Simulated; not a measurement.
# La2S3: the band gap up the ladder of functionals

An exercise on one series of results from a longer session: the logs are not shown, and one member is left open.

Code: an electronic-structure code. PAW datasets, plane waves. (Simulation; spin polarisation is off.)

## Starting point

The cell was relaxed beforehand with r2SCAN.

The symmetry is Pnma (No. 62, orthorhombic); a = 7.630 Å, b = 4.163 Å, c = 15.915 Å in the conventional setting, 25.28 Å³ an atom. Near La stand 8 S at 2.88–3.18 Å; near La stand 7 S at 2.89–3.09 Å; near S stand 5 La at 2.92–3.02 Å and 1 S at 3.21 Å; near S stand 5 La at 2.88–3.06 Å and 1 S at 3.21 Å; near S stand 5 La at 2.89–3.18 Å.

Coordinates:

```cif
data_structure
_symmetry_space_group_name_H-M 'P 1'
_symmetry_Int_Tables_number 1
_cell_length_a 7.6299
_cell_length_b 4.1631
_cell_length_c 15.9150
_cell_angle_alpha 90.000
_cell_angle_beta 90.000
_cell_angle_gamma 90.000
_cell_volume 505.53
loop_
_atom_site_label
_atom_site_type_symbol
_atom_site_fract_x
_atom_site_fract_y
_atom_site_fract_z
_atom_site_occupancy
La1 La 0.14592 0.25000 0.79528 1
La2 La 0.85408 0.75000 0.20472 1
La3 La 0.64592 0.25000 0.70472 1
La4 La 0.35408 0.75000 0.29528 1
La5 La 0.76425 0.25000 0.45592 1
La6 La 0.23575 0.75000 0.54408 1
La7 La 0.26425 0.25000 0.04408 1
La8 La 0.73575 0.75000 0.95592 1
S1 S 0.37149 0.25000 0.43287 1
S2 S 0.62851 0.75000 0.56713 1
S3 S 0.87149 0.25000 0.06713 1
S4 S 0.12851 0.75000 0.93287 1
S5 S 0.14629 0.25000 0.21961 1
S6 S 0.85371 0.75000 0.78039 1
S7 S 0.64629 0.25000 0.28039 1
S8 S 0.35371 0.75000 0.71961 1
S9 S 0.48833 0.75000 0.10939 1
S10 S 0.51167 0.25000 0.89061 1
S11 S 0.98833 0.75000 0.39061 1
S12 S 0.01167 0.25000 0.60939 1
```

Set-up of the first run:

File input.yaml:

```yaml
crystal:
  lattice:
    - [7.6299346974, 0.0, 0.0]
    - [0.0, 4.1630947395, 0.0]
    - [0.0, 0.0, 15.9150209888]
  atoms:
    - { symbol: La, position: [0.1459199919, 0.25, 0.7952786135] }
    - { symbol: La, position: [0.8540800081, 0.75, 0.2047213865] }
    - { symbol: La, position: [0.6459199919, 0.25, 0.7047213865] }
    - { symbol: La, position: [0.3540800081, 0.75, 0.2952786135] }
    - { symbol: La, position: [0.7642518964, 0.25, 0.4559236218] }
    - { symbol: La, position: [0.2357481036, 0.75, 0.5440763782] }
    - { symbol: La, position: [0.2642518964, 0.25, 0.0440763782] }
    - { symbol: La, position: [0.7357481036, 0.75, 0.9559236218] }
    - { symbol: S, position: [0.3714903244, 0.25, 0.4328707971] }
    - { symbol: S, position: [0.6285096756, 0.75, 0.5671292029] }
    - { symbol: S, position: [0.8714903244, 0.25, 0.0671292029] }
    - { symbol: S, position: [0.1285096756, 0.75, 0.9328707971] }
    - { symbol: S, position: [0.1462851223, 0.25, 0.2196060428] }
    - { symbol: S, position: [0.8537148777, 0.75, 0.7803939572] }
    - { symbol: S, position: [0.6462851223, 0.25, 0.2803939572] }
    - { symbol: S, position: [0.3537148777, 0.75, 0.7196060428] }
    - { symbol: S, position: [0.4883253202, 0.75, 0.1093900242] }
    - { symbol: S, position: [0.5116746798, 0.25, 0.8906099758] }
    - { symbol: S, position: [0.9883253202, 0.75, 0.3906099758] }
    - { symbol: S, position: [0.0116746798, 0.25, 0.6093900242] }
kpoints:
  mp_grid: { grid: [4, 6, 2] }
  band_path:
    path:
      - [[0.0, 0.0, 0.0], [0.5, -2.63886154281e-35, -2.520663685692e-35], [0.5, 0.5, 2.867806205977e-19], [1.541856062166e-51, 0.5, 2.867806205977e-19], [0.0, 0.0, 0.0], [6.713409402367e-52, -5.282267894697e-37, 0.5], [0.5, -2.734883797554e-35, 0.5], [0.5, 0.5, 0.5], [1.522108370902e-51, 0.5, 0.5], [6.713409402367e-52, -5.282267894697e-37, 0.5]]
      - [[0.5, -2.63886154281e-35, -2.520663685692e-35], [0.5, -2.734883797554e-35, 0.5]]
      - [[1.541856062166e-51, 0.5, 2.867806205977e-19], [1.522108370902e-51, 0.5, 0.5]]
      - [[0.5, 0.5, 2.867806205977e-19], [0.5, 0.5, 0.5]]
    npoints: 10
hamiltonian:
  xc: pbe
scf:
  occupations: { method: fermi_dirac, width: 0.02 }
  n_extra_bands: 9
output:
  forces: true
  stress: true
  eigenvalues: true
  write_density: true
  write_potential: true
  elf: true
  volumetric_format: npy
```

Among the steps run: PBE bands along the symmetry lines; Single point with r2SCAN; HSE06; PBE+SOC; Single point with PBE0.

One table of the session follows, with a row left open; its other results are not shown here.

| level | gap (eV) |
| --- | --- |
| PBE | 1.04 |
| r2SCAN | 1.35 |
| HSE06 | 1.76 |
| PBE+SOC | ? |
| PBE0 | 2.45 |

Estimate the missing values for PBE+SOC.

**Answer.** gap (eV): 1.00. In the column «gap (eV)» it is the lowest.

Meshes: PBE 4×6×2, r2SCAN 4×6×2, HSE06 2×4×2, PBE+SOC 4×6×2, PBE0 2×4×2

What this shows: The gap runs from 1.00 eV (PBE+SOC) to 2.45 eV (PBE0). Against HSE06, PBE is short by 0.72 eV, at 59 % of it, and r2SCAN 76 %. PBE0 lies 0.69 eV above HSE06, which differs from it by screening the long-range exchange.

To keep in mind: Warnings in the runs' records: stress scf threshold loose, stress exchange threshold loose.

Cost: 5 timed runs behind this (inputs of 20 atoms) took 12 s to 3.9 min of wall time each (median 38 s), on one NVIDIA H100 GPU, with 2 threads of AMD EPYC 7R13 (Zen 3). Among them: PBE band structure, 12 s; r2SCAN single point, 15 s; PBE0 single point, 3.9 min; HSE06 single point, 3.9 min. Each time covers all that its run computed. The hosts were shared, so the times are rough. The program was a development build.
